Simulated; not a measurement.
## What settings do to one calculation: Na started on a B site in zincblende BP, 16 atoms, charge −2

unnamed code (PAW, plane waves), atoms fixed. The base input:

```yaml
crystal:
  lattice:
    - [9.040378, 0.000000, 0.000000]
    - [0.000000, 4.520189, 0.000000]
    - [0.000000, 0.000000, 4.520189]
  atoms:
    - { symbol: B, position: [0.994351, 0.015524, 0.022680] }
    - { symbol: B, position: [0.503346, 0.009771, 0.012602] }
    - { symbol: B, position: [0.253019, 0.509579, 0.008638] }
    - { symbol: B, position: [0.751345, 0.511104, 0.008231] }
    - { symbol: B, position: [0.254505, 0.013150, 0.505387] }
    - { symbol: B, position: [0.757602, 0.004906, 0.493156] }
    - { symbol: B, position: [0.980783, 0.510782, 0.499008] }
    - { symbol: P, position: [0.132413, 0.260428, 0.240313] }
    - { symbol: P, position: [0.623783, 0.269920, 0.241687] }
    - { symbol: P, position: [0.366338, 0.717907, 0.228263] }
    - { symbol: P, position: [0.864253, 0.711330, 0.255708] }
    - { symbol: P, position: [0.368477, 0.241484, 0.765336] }
    - { symbol: P, position: [0.876388, 0.264636, 0.733741] }
    - { symbol: P, position: [0.114742, 0.751973, 0.738066] }
    - { symbol: P, position: [0.614073, 0.744231, 0.762852] }
    - { symbol: Na, position: [0.488345, 0.491189, 0.493901] }
kpoints:
  mp_grid: { grid: [2, 2, 2], shift: [0.5, 0.5, 0.5] }
hamiltonian:
  xc: pbesol
total_charge: -2
scf:
  occupations: { method: fermi_dirac, width: 0.01 }
output:
  forces: true
  eigenvalues: true
  populations: true
  charged_corrections: { epsilon: 11 }
  write_density: true
  write_potential: true
  elf: true
  volumetric_format: npy
```

Command:

```sh
dft run in.yaml --threads 8 --pin off --max-ram 13300MiB --runs-dir r --events-out ev --progress --plain
```

It converged in 8 iterations and 1.6 s of wall time on 8 threads of a Platinum 8259CL processor, on a host shared with other runs; peak host memory 0.56 GiB; largest force component 8.79 eV/Å. The cutoff was the default, 420 eV. The base isn't a converged reference: it has few k points, and its atoms are unrelaxed, some of them close together. Each run below changes the keys shown and caps the iterations.

```tsv
run	changed	ending	iterations	free energy less the base (meV per atom)	rms change of forces (eV/Å)	change of pressure (GPa)	wall time (s, shared host)
1	xc_grid 3 (2 is the default), max_iter 80	converged	8	0.0	0.000	–	1.3 CPU
2	dispersion rvv10, max_iter 60	refused	–	–	–	–	–
3	xc_grid 1 (2 is the default), max_iter 90	converged	8	0.0	0.000	–	1.3 CPU
4	ecutrho_ratio 3, max_iter 80, total_charge -4	converged	9	other zero	0.669	–	1.3 CPU
5	n_extra_bands 1, max_iter 70	converged	8	0.0	0.000	–	1.1 CPU
6	dr2_threshold 1e-05, max_iter 80	converged	7	0.0	0.000	–	1.3 CPU
```

«Other zero»: another functional, charge or dispersion term moves the zero of energy, so the difference says nothing of accuracy.

Question: Which changes leave the result alone, and which of the same physical model moves the forces most?

Answer: The forces move by under 0.002 eV/Å in runs 1, 3, 5, 6. Among the runs with the same functional, charge and dispersion term, none moves them by over 0.01 eV/Å.

Question: Why did some runs give no result?

Answer: - run 2: inconsistent input (hamiltonian.dispersion, hamiltonian.xc): `dispersion: rvv10` has no transferable b for PBE exchange — Sabatini et al. (2013) fitted b=6.3 to rPW86, and the PBE refits of Peng & Perdew (2017) are task-dependent (b=6.6 S22 / b=10.0 layered). …

Hardware for the timed runs behind this: 8 threads of Intel Xeon Platinum 8259CL. The machines were shared, and the program was a development build.
